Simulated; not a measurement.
## Point defect: Zn on a Ga site in GaAs

Method: DFT LDA, scalar-relativistic, plane waves, PAW. (420 eV cutoff, 2×2×2 k-mesh, Gaussian smearing of 0.02 eV, collinear spin in charge 0 alone)

Host crystal, relaxed:

```cif
data_structure
_symmetry_space_group_name_H-M 'P 1'
_symmetry_Int_Tables_number 1
_cell_length_a 3.9622
_cell_length_b 3.9622
_cell_length_c 3.9622
_cell_angle_alpha 60.000
_cell_angle_beta 60.000
_cell_angle_gamma 60.000
_cell_volume 43.98
loop_
_atom_site_label
_atom_site_type_symbol
_atom_site_fract_x
_atom_site_fract_y
_atom_site_fract_z
_atom_site_occupancy
Ga1 Ga 0.00000 0.00000 0.00000 1
As1 As 0.75000 0.75000 0.75000 1
```

Supercell of 54 atoms, rows in host cell vectors: 0 0 -3; 0 3 -3; 3 0 -3. Atoms relax at the host's cell from a start displaced at random by 0.06 Å near the defect, so other minima may exist. The cell is small, so energies carry finite-size errors of tenths of an eV. The host's Kohn–Sham gap is 0.49 eV. Charged cells are corrected for image charges with the computed static dielectric tensor (mean 15.8) and aligned with the host's potential at far atoms (alignment terms reach 0.03 eV). No band-filling term is added, and the Fermi level counts from the host's valence band top.

Starting moments were lost in some runs.

Defect: Zn on a Ga site set at (0.000, 0.000, 0.000) of the host cell. Before relaxation its nearest neighbours are 4 As at 2.43 Å.

```tsv
charge	over the neutral state (eV)	moment (μB)	largest move (Å)	atoms near the site
0	0.00	0.00	0.03	2 As at 2.39 Å, 2 As at 2.40 Å
-1	0.11	0.00	0.04	4 As at 2.39 Å
```

Among the charges computed the stable one is 0 at the valence band top, changing to -1 at 0.11 eV. In charge 0 the cell has partly filled bands: a level of the defect may be part filled, the carrier may sit in the host's bands, or levels may cross between the k points, so transitions that involve it are doubtful.

Cost: 3 runs of about 81 core-minutes in all, on Intel Xeon Platinum 8488C (Sapphire Rapids) (shared hosts).